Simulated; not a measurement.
PH3O4: a ladder of calculations

Cell of run 1: a computed structure from the Materials Project (it need not be an observed phase), taken as it stands.

```cif
data_PH3O4
_symmetry_space_group_name_H-M 'P2_1/c'
_symmetry_Int_Tables_number 14
_cell_length_a 5.8960
_cell_length_b 4.9598
_cell_length_c 11.1034
_cell_angle_alpha 90.000
_cell_angle_beta 96.642
_cell_angle_gamma 90.000
loop_
_atom_site_label
_atom_site_type_symbol
_atom_site_symmetry_multiplicity
_atom_site_Wyckoff_symbol
_atom_site_fract_x
_atom_site_fract_y
_atom_site_fract_z
H1 H 4 e 0.2373 0.9548 0.0103
H5 H 4 e 0.8583 0.4445 0.1734
H9 H 4 e 0.4663 0.6030 0.1819
P P 4 e 0.2036 0.2858 0.1406
O17 O 4 e 0.2711 0.1480 0.0220
O21 O 4 e 0.9378 0.3135 0.1197
O25 O 4 e 0.2871 0.1330 0.2556
O29 O 4 e 0.3063 0.5753 0.1366
```

One atom of each set is listed.

All runs are DFT with the program (plane waves and PAW, scalar-relativistic unless spin–orbit coupling is named, Γ-centred meshes, Fermi–Dirac smearing where given) in this cell.

Run 1: PBE, atoms as given; 420 eV, 4×5×2 k-points, smearing 0.02 eV.
Run 2: r2SCAN, atoms as given; 500 eV, 4×5×2 k-points, smearing 0.02 eV.
Run 3: PBE, gradients read without the response of the cores, atoms as given; 420 eV, 4×5×2 k-points, smearing 0.02 eV.

(1) What does each run give, and what moves the gradients most?

Results:

(1) 

| run | O17 V_zz (η) | O21 V_zz (η) | O29 V_zz (η) |
| --- | --- | --- | --- |
| 1 | 13.36 (0.76) | 11.79 (0.80) | 11.73 (0.75) |
| 2 | 13.58 (0.77) | 11.99 (0.80) | 11.91 (0.76) |
| 3 | 13.73 (0.76) | 12.12 (0.80) | 12.07 (0.75) |

V_zz in 10²¹ V/m²; 3 of the 8 sets of like atoms are followed. Against run 1, the gradient tensors on these sites move by at most 0.28 in run 2 (O17), 0.37 in run 3 (O17). Taken one at a time, the response of the cores moves the tensors on these sites by up to 0.37 (largest principal value of the change, on O17), the functional (r2SCAN with its higher cutoff) by 0.28 (O17).

In runs 1, 2, 3 the atoms aren't at the calculated equilibrium (largest force 0.30, 0.67, 0.30 eV/Å).

Timing: 3 timed runs behind this (inputs of 32 atoms) took 63 s to 2.1 min of wall time each, on one thread of Arm Neoverse V1. Launch command: `dft run input.yaml --threads 1 --pin off --max-ram 2560MiB --backend cpu --events-out ev --progress --plain --runs-dir out`. The hosts were shared, and the program was a development build.
